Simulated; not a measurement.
Wanted: the native input for a run.

```
Task                : single point
Functional          : PBE
Potentials or basis : all-electron LAPW, scalar-relativistic
Cutoff              : 183 eV (chosen from the basis error)
Basis error allowed : 0.001 eV/atom
k mesh              : 8 × 8 × 8
Occupations         : gaussian, width 0.1 eV
Spin                : no spin polarisation
```

Crystal: LiHg.

```
CELL_PARAMETERS angstrom
3.28700 0.00000 0.00000
0.00000 3.28700 0.00000
0.00000 0.00000 3.28700
ATOMIC_POSITIONS crystal
Hg 0.50000 0.50000 0.50000
Li 0.00000 0.00000 0.00000
```

One way to write it, as run:

input.yaml

```yaml
crystal:
  lattice:
    - [3.287, 0.0, 0.0]
    - [0.0, 3.287, 0.0]
    - [0.0, 0.0, 3.287]
  atoms:
    - { symbol: Hg, position: [0.5, 0.5, 0.5] }
    - { symbol: Li, position: [0.0, 0.0, 0.0] }
kpoints:
  mp_grid: { grid: [8, 8, 8] }
scf:
  occupations: { method: gaussian, width: 0.1 }
hamiltonian:
  xc: pbe
  pseudopotentials: { kind: all_electron, lapw: { basis_error: 0.001 } }
output:
  forces: true
  stress: true
  eigenvalues: true
```

Potentials or basis: all-electron LAPW, scalar-relativistic.

The run is started by

```bash
$ dft run input.yaml --threads 1 --pin off --max-ram 3072MiB --backend cpu --events-out ev --progress --plain --runs-dir out
```

It gave:

```yaml
Pressure: 2.0 GPa
Band_gap_on_the_k_mesh: none (metal or under the smearing width)
```

Wall time 5 s on 1 thread of Arm Neoverse V2, on a shared host, peak memory 0.26 GiB.
